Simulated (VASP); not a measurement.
Input of a VASP 6.6.1 run:

INCAR

```
SYSTEM = NiO2
ALGO = Normal
EDIFF = 1E-7
ENCUT = 520
GGA = PS
ISIF = 2
ISMEAR = -1
ISPIN = 2
LASPH = .TRUE.
LCHARG = .TRUE.
LELF = .TRUE.
LMAXMIX = 4
LORBIT = 11
LREAL = .FALSE.
LVHAR = .TRUE.
LWAVE = .FALSE.
MAGMOM = 1 0 0
NBANDS = 22
NELM = 120
PREC = Accurate
SIGMA = 0.05
```

File KPOINTS:

```
k-points
0
G
  11 11 6
  0 0 0
```

The input POSCAR:

```
NiO2
1.0
    2.4377000000     -1.4070500000      0.0000000000
    2.4377000000      1.4070500000      0.0000000000
   -1.6073222799      0.0000000000      4.5253057372
Ni O
1 2
Direct
    0.0000000000      0.0000000000      0.0000000000
    0.2620000000      0.2620000000      0.7690000000
    0.7380000000      0.7380000000      0.2310000000
```

Potentials or basis: VASP PAW PBE potentials, release 64 (Ni, O).

Launch:

```sh
$ cat potpaw_PBE.64/Ni/POTCAR potpaw_PBE.64/O/POTCAR > POTCAR
$ mpirun -np 1 vasp_std > vasp.out
```

(1) What does it give for the pressure?

(2) Predict the net moment.

(3) Predict the largest force.

Answers

(1) -16.7 GPa.

(2) 0.00 μB per cell.

(3) 2.045 eV/Å.

Caveat: so large a pressure means that the cell lies far from this level's equilibrium, or that cutoff or potentials fall short; the potentials were made for another functional, which shifts forces and pressure.

Run time: the PBEsol single point behind this (3 atoms in its input) took 98 s of wall time on one MPI rank of Intel Xeon 6975P-C (Granite Rapids). The host was shared with other jobs.
